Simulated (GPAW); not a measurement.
Crystal: Y.

```
CELL_PARAMETERS angstrom
3.64740 0.00000 0.00000
-1.82370 3.15874 0.00000
0.00000 0.00000 5.73060
ATOMIC_POSITIONS crystal
Y 0.66667 0.33333 0.75000
Y 0.33333 0.66667 0.25000
```

| Property | Result |
| --- | --- |
| Program | GPAW 26.7.0 |
| Task | relaxation of cell and atoms |
| Functional | PBEsol |
| Dispersion | D3(BJ) |
| Potentials or basis | PAW data sets generated in the run's folder for this functional |
| Cutoff | 600 eV |
| Basis | pw |
| k mesh | 6 × 6 × 4 |
| Occupations | fermi-dirac, width 0.05 eV |
| Spin | no spin polarisation |

At the start: pressure -3.9 GPa; volume 33.01 Å³/atom.

**Question.** Where does the relaxation end?

**Answer.** Over 6 steps the energy falls by 41.1 meV/atom and the volume is 29.87 Å³/atom (-9.5 %); space group P6_3/mmc (No. 194, to 0.05 Å).

Step by step:
```tsv
step	energy change (eV)	largest force (eV/Å)	pressure (GPa)	volume (Å³)
1	0.0000	0.0000	-3.95	66.02
2	-0.0259	0.0000	-3.34	64.88
3	-0.0816	0.0000	0.16	59.49
4	-0.0818	0.0000	0.01	59.68
5	-0.0818	0.0001	0.00	59.70
6	-0.0821	0.0001	-0.03	59.75
```

Final structure:
```
CELL_PARAMETERS angstrom
3.54269 0.00000 0.00000
-1.77135 3.06806 0.00000
0.00000 0.00000 5.49712
ATOMIC_POSITIONS crystal
Y 0.66667 0.33333 0.75000
Y 0.33333 0.66667 0.25000
```

Caveat: the real-space grid changes only in steps as the cell moves; pairwise dispersion overbinds metals, which lowers pressure and volume.

Time and hardware: the PBEsol+D3(BJ) cell relaxation behind this (2 atoms in its input) took 60 s of wall time on one thread of Intel Xeon 6975P-C (Granite Rapids). The host was shared with other jobs, which can slow a run.
